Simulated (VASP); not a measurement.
# AgCl (Fm-3m) in VASP: notebook, part 2 of 2

VASP 6.6.1.

## Step 4: Single point, PBEsol

This run uses another cell than the first one, of 21.33 Å³/atom, 1.055 times its volume.

Contents of INCAR:

```
SYSTEM = AgCl
PREC = Accurate
ENCUT = 520
EDIFF = 1E-6
ISMEAR = 0
SIGMA = 0.1
LREAL = .FALSE.
LASPH = .TRUE.
NELM = 60
ALGO = Normal
ISIF = 2
LWAVE = .FALSE.
LCHARG = .TRUE.
GGA = PS
LELF = .TRUE.
LVHAR = .TRUE.
NBANDS = 16
```

Contents of KPOINTS:

```
regular mesh
0
G
  6 6 6
  0 0 0
```

Contents of POSCAR:

```
AgCl
1.0
    0.0000000000      2.7731500000      2.7731500000
    2.7731500000      0.0000000000      2.7731500000
    2.7731500000      2.7731500000      0.0000000000
Ag Cl
1 1
Direct
    0.5000000000      0.5000000000      0.5000000000
    0.0000000000      0.0000000000      0.0000000000
```

Potentials or basis: VASP PAW PBE potentials, release 64 (Ag, Cl).

The run is started by

```console
cat potpaw_PBE.64/Ag/POTCAR potpaw_PBE.64/Cl/POTCAR > POTCAR
mpirun -np 1 vasp_std > vasp.out
```

OUTCAR:

```text
SYSTEM = AgCl
   PREC = Accurate
   ENCUT = 520
   EDIFF = 1E-6
   ISMEAR = 0
   LREAL = .FALSE.
   LASPH = .TRUE.
   NELM = 60
   ISIF = 2
   GGA = PS

 ion  position               nearest neighbor table
   1  0.500  0.500  0.500-   2 2.77   2 2.77   2 2.77   2 2.77   2 2.77   2 2.77
   2  0.000  0.000  0.000-   1 2.77   1 2.77   1 2.77   1 2.77   1 2.77   1 2.77

  LATTYP: Found a face centered cubic cell.
 ALAT       =     5.5463000000

  Lattice vectors:

 A1 = (   0.0000000000,   2.7731500000,   2.7731500000)
 A2 = (   2.7731500000,   0.0000000000,   2.7731500000)
 A3 = (   2.7731500000,   2.7731500000,   0.0000000000)

Analysis of symmetry for initial positions (statically):
=====================================================================
 Subroutine PRICEL returns:
 Original cell was already a primitive cell.

 Routine SETGRP: Setting up the symmetry group for a
 face centered cubic supercell.

 Subroutine GETGRP returns: Found 48 space group operations
 (whereof 48 operations were pure point group operations)
 out of a pool of 48 trial point group operations.

The static configuration has the point symmetry O_h .

Analysis of symmetry for dynamics (positions and initial velocities):
=====================================================================
 Subroutine PRICEL returns:
 Original cell was already a primitive cell.

 Routine SETGRP: Setting up the symmetry group for a
 face centered cubic supercell.

 Subroutine GETGRP returns: Found 48 space group operations
 (whereof 48 operations were pure point group operations)
 out of a pool of 48 trial point group operations.

The dynamic configuration has the point symmetry O_h .

 Subroutine INISYM returns: Found 48 space group operations
 (whereof 48 operations are pure point group operations),
 and found     1 'primitive' translations

----------------------------------------------------------------------------------------

                                     Primitive cell

  volume of cell :      42.6530

  direct lattice vectors                    reciprocal lattice vectors
     0.000000000  2.773150000  2.773150000    -0.180300380  0.180300380  0.180300380
     2.773150000  0.000000000  2.773150000     0.180300380 -0.180300380  0.180300380
     2.773150000  2.773150000  0.000000000     0.180300380  0.180300380 -0.180300380

  length of vectors
     3.921826340  3.921826340  3.921826340     0.312289420  0.312289420  0.312289420

  position of ions in fractional coordinates (direct lattice)
     0.500000000  0.500000000  0.500000000
     0.000000000  0.000000000  0.000000000

  ion indices of the primitive-cell ions
   primitive index   ion index
                 1           1
                 2           2

----------------------------------------------------------------------------------------

 KPOINTS: regular mesh

Automatic generation of k-mesh.
 Grid dimensions read from file:
 generate k-points for:    6    6    6

 Generating k-lattice:

  Cartesian coordinates                     Fractional coordinates (reciprocal lattice)
    -0.030050063  0.030050063  0.030050063     0.166666667  0.000000000  0.000000000
     0.030050063 -0.030050063  0.030050063     0.000000000  0.166666667  0.000000000
     0.030050063  0.030050063 -0.030050063     0.000000000  0.000000000  0.166666667

  Length of vectors
     0.052048237  0.052048237  0.052048237

  Shift w.r.t. Gamma in fractional coordinates (k-lattice)
     0.000000000  0.000000000  0.000000000

 Subroutine IBZKPT returns following result:
 ===========================================

 Found     16 irreducible k-points:

 Following reciprocal coordinates:
            Coordinates               Weight
  0.000000  0.000000  0.000000      1.000000
  0.166667  0.000000  0.000000      8.000000
  0.333333  0.000000  0.000000      8.000000
  0.500000  0.000000  0.000000      4.000000
  0.166667  0.166667  0.000000      6.000000
  0.333333  0.166667  0.000000     24.000000
[... 8 lines left out ...]
 -0.333333  0.333333  0.166667     24.000000
 -0.333333  0.500000  0.166667     12.000000
   k-points           NKPTS =     16   k-points in BZ     NKDIM =     16   number of bands    NBANDS=     16
   number of dos      NEDOS =    301   number of ions     NIONS =      2
   total plane-waves  NPLWV =  27000
   dimension x,y,z NGX =    30 NGY =   30 NGZ =   30
   dimension x,y,z NGXF=    60 NGYF=   60 NGZF=   60
   ions per type =               1   1
   NGX,Y,Z   is equivalent  to a cutoff of  12.72, 12.72, 12.72 a.u.
   NGXF,Y,Z  is equivalent  to a cutoff of  25.43, 25.43, 25.43 a.u.
 SYSTEM =  AgCl
   PREC   = accura    normal or accurate (medium, high low for compatibility)
   ISTART =      0    job   : 0-new  1-cont  2-samecut
   ICHARG =      2    charge: 1-file 2-atom 10-const
   ISPIN  =      1    spin polarized calculation?
   LNONCOLLINEAR =      F non collinear calculations
   LSORBIT =      F    spin-orbit coupling
   LASPH  =      T    aspherical Exc in radial PAW
   ENCUT  =  520.0 eV  38.22 Ry    6.18 a.u.   7.29  7.29  7.29*2*pi/ulx,y,z
   NELM   =     60;   NELMIN=  2; NELMDL= -5     # of ELM steps
   EDIFF  = 0.1E-05   stopping-criterion for ELM
   LREAL  =      F    real-space projection
   EDIFFG = 0.1E-04   stopping-criterion for IOM
   NSW    =      0    number of steps for IOM
   IBRION =     -1    ionic relax: 0-MD 1-quasi-New 2-CG
   NFREE  =      0    steps in history (QN), initial steepest desc. (CG)
   ISIF   =      2    stress and relaxation
   ISYM   =      2    0-nonsym 1-usesym 2-fastsym
   POTIM  = 0.5000    time-step for ionic-motion
   TEBEG  =    0.0;   TEEND  =   0.0 temperature during run
   PSTRESS=    0.0 pullay stress
   NELECT =      18.0000    total number of electrons
   NUPDOWN=      -1.0000    fix difference up-down
   EMIN   =  10.00;   EMAX   =-10.00  energy-range for DOS
   EFERMI =   0.00;   METHOD = LEGACY
   ISMEAR =     0;   SIGMA  =   0.10  broadening in eV -4-tet -1-fermi 0-gaus
   EFERMI_NEDOS =   21; number of points for ismear=-14 and -15
   IALGO  =     38    algorithm
   IMIX   =      4    mixing-type and parameters
     AMIX     =   0.40;   BMIX     =  1.00
     AMIX_MAG =   1.60;   BMIX_MAG =  1.00
  volume/ion in A,a.u.               =      21.33       143.92
  Fermi-wavevector in a.u.,A,eV,Ry     =   1.227955  2.320498 20.515850  1.507872
  Thomas-Fermi vector in A             =   2.362898
   LORBIT       =      0    0 simple, 1 ext, 2 COOP (PROOUT), +10 PAW based schemes
   GGA     = PS    functional components
   LHFCALC =     F    Hartree Fock is set to
   AEXX    =    0.0000 exact exchange contribution
   IVDW    =     0    specifies the selected vdW correction
   LEPSILON=     F    determine dielectric tensor
   LRPA    =     F    only Hartree local field effects (RPA)
 non-spin polarized calculation
 Gauss-broadening in eV      SIGMA  =   0.10
  energy-cutoff  :      520.00
  volume of cell :       42.65
 maximum number of plane-waves:      1167
 NGX is ok and might be reduce to    30
   NGX = 15   NGY = 15   NGZ = 15

 number of electron      18.0000005 magnetization

 Free energy of the ion-electron system (eV)
  ---------------------------------------------------
  ext. energy  EPLUGINS =         0.00000000
  ---------------------------------------------------
  free energy    TOTEN  =        -6.04069415 eV

  energy without entropy =       -6.04069415  energy(sigma->0) =       -6.04069415

 E-fermi :   4.0925     XC(G=0): -10.2154

 val. band max:        3.7135153354   @ k =   0.5000   0.0000   0.0000
 cond. band min:       4.4434059885   @ k =   0.0000   0.0000   0.0000
 fundamental gap:      0.7298906531
 Fermi energy:         4.0925131203

 k-point     1 :       0.0000    0.0000    0.0000
  band No.  band energies     occupation
      1     -11.4286      2.00000
      2       1.2385      2.00000
      3       1.2385      2.00000
      4       1.2385      2.00000
      5       1.2779      2.00000
      6       1.2779      2.00000
[... 8 lines left out ...]
     15      16.8740      0.00000
     16      16.8740      0.00000
[... 267 lines left out ...]
 k-point    16 :      -0.3333    0.5000    0.1667
  band No.  band energies     occupation
      1     -10.9313      2.00000
      2      -0.5319      2.00000
      3      -0.3352      2.00000
      4      -0.0453      2.00000
      5       1.5128      2.00000
      6       1.7237      2.00000
[... 8 lines left out ...]
     15      17.9267      0.00000
     16      18.8458      0.00000

------------------------ aborting loop because EDIFF is reached ----------------------------------------

  FORCE on cell =-STRESS in cart. coord.  units (eV):
  Direction    XX          YY          ZZ          XY          YZ          ZX
  --------------------------------------------------------------------------------------
  -------------------------------------------------------------------------------------
  Total       -0.7280059     -0.7280059     -0.7280059      0.0000000      0.0000000     -0.0000000
  in kB      -27.3460995    -27.3460995    -27.3460995      0.0000000      0.0000000     -0.0000000
  external PRESSURE =     -27.3460995 kB  Pullay stress =       0.0000000 kB

 VOLUME and BASIS-vectors are now :
 -----------------------------------------------------------------------------
  energy-cutoff  :      520.00
  volume of cell :       42.65
      direct lattice vectors                 reciprocal lattice vectors
     0.000000000  2.773150000  2.773150000    -0.180300380  0.180300380  0.180300380
     2.773150000  0.000000000  2.773150000     0.180300380 -0.180300380  0.180300380
     2.773150000  2.773150000  0.000000000     0.180300380  0.180300380 -0.180300380

 POSITION                                       TOTAL-FORCE (eV/Angst)
 -----------------------------------------------------------------------------------
      2.77315      2.77315      2.77315         0.000000     -0.000000     -0.000000
      0.00000      0.00000      0.00000        -0.000000      0.000000      0.000000
 -----------------------------------------------------------------------------------
    total drift:                                0.000000      0.000000      0.000000

  FREE ENERGIE OF THE ION-ELECTRON SYSTEM (eV)
  ---------------------------------------------------
  free  energy   TOTEN  =        -6.0406941502 eV

  energy  without entropy=       -6.0406941478  energy(sigma->0) =       -6.04069415
```

Run time: 15 s. Hardware: 1 thread of AMD EPYC 7R13 (Zen 3), shared host; peak memory 0.13 GiB.

What came out:

```
Free energy            : -6.0407 eV
Pressure               : -2.7 GPa
Band gap on the k mesh : 0.73 eV, indirect (least direct gap 3.06 eV)
```

Caveat: the PAW data sets were made with another functional, which shifts forces and pressure a little.

## Step 5: Overview

```tsv
task	cell	k mesh	cutoff (eV)	smearing	gap on the mesh (eV)	pressure (GPa)
single point	Fm-3m, 20.22 Å³/atom	8 × 8 × 8	520	gaussian 0.02 eV	0.72	-0.1
relaxation of cell and atoms	relaxed	8 × 8 × 8	600	gaussian 0.02 eV	0.72	0.0
single point	Fm-3m, 21.33 Å³/atom	6 × 6 × 6	520	gaussian 0.1 eV	0.73	-2.7
```

Alike in all rows: level PBEsol; potentials or basis VASP PAW PBE potentials, release 64 (Ag, Cl); no spin polarisation.

Caveats: the PAW data sets were made with another functional, which shifts forces and pressure a little.

Total energies depend on the potentials used, so only differences within one code and one set of settings carry meaning.

## Step 6: How close it comes

Step 2. A measured gap of AgCl is 3.249 eV (indirect; a printed reference work, data compilation); the calculated 0.72 eV misses it by -2.53 eV. So large a miss can be the level of theory's own, or it may mean another phase, state or a wrong row. Spin-orbit coupling on Ag is left out. The value is that of PBEsol on a finite k mesh, which can miss the band edges, without temperature or zero-point motion. Semilocal functionals fall short of measured gaps as a rule.

Step 4. Measured gap of AgCl: 3.249 eV (indirect; a printed reference work, data compilation). This calculation gives 0.73 eV (-2.52 eV). So large a miss can be the level of theory's own, or it may mean another phase, state or a wrong row. Spin-orbit coupling on Ag is left out. The value is that of PBEsol on a finite k mesh, which can miss the band edges, without temperature or zero-point motion. Semilocal functionals fall short of measured gaps as a rule.
